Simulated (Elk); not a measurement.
LiCl in Elk: convergence with k mesh

The system is LiCl.

```
Cl Li
1.0
     0.00000    2.56477    2.56477
     2.56477    0.00000    2.56477
     2.56477    2.56477    0.00000
Cl Li
1 1
Direct
  0.50000 0.50000 0.50000
  0.00000 0.00000 0.00000
```

* Program: Elk 11.2.3 (patched build)
* Task: convergence study
* Functional: PBE
* Potentials or basis: APW+lo
* rgkmax: 8
* k mesh: 2 × 2 × 2
* Occupations: fermi-dirac, width 0.05 eV
* Spin: no spin polarisation

These are the settings of the first run; the series varies k mesh, with any setting tied to it.

Hardware: 4 threads of Arm Neoverse V2, on a shared host.

| k mesh | energy less the tightest run, at zero smearing (meV/atom) | gap on the mesh (eV) | SCF cycles | CPU time (s) | peak memory (GiB) |
| --- | --- | --- | --- | --- | --- |
| 2 × 2 × 2 | 268.09 | 6.254 | 16 | 3.3 | 0.09 |
| 3 × 3 × 3 | 26.15 | 6.334 | 16 | 3.7 | 0.09 |
| 4 × 4 × 4 | 3.27 | 6.347 | 16 | 5.2 | 0.09 |
| 6 × 6 × 6 | 0.07 | 6.349 | 16 | 8.2 | 0.09 |
| 7 × 7 × 7 | 0.02 | 6.349 | 16 | 9.8 | 0.1 |
| 9 × 9 × 9 | 0.00 | 6.349 | 16 | 15 | 0.1 |
| 11 × 11 × 11 | 0.01 | 6.347 | 16 | 23 | 0.1 |
| 13 × 13 × 13 | 0.00 | 6.346 | 16 | 34 | 0.1 |

Against the tightest run, the energy stays within 1 meV/atom from 6 × 6 × 6 on; the gap on the mesh stays within 0.01 eV from 4 × 4 × 4 on. Meshes of other sizes hit other points, so gaps and Fermi surfaces needn't settle smoothly. The tightest run that finished is the yardstick and may itself not be fully converged.

Caveat, for the tightest run too: an odd mesh through Γ misses points on the zone boundary, where band edges often lie.
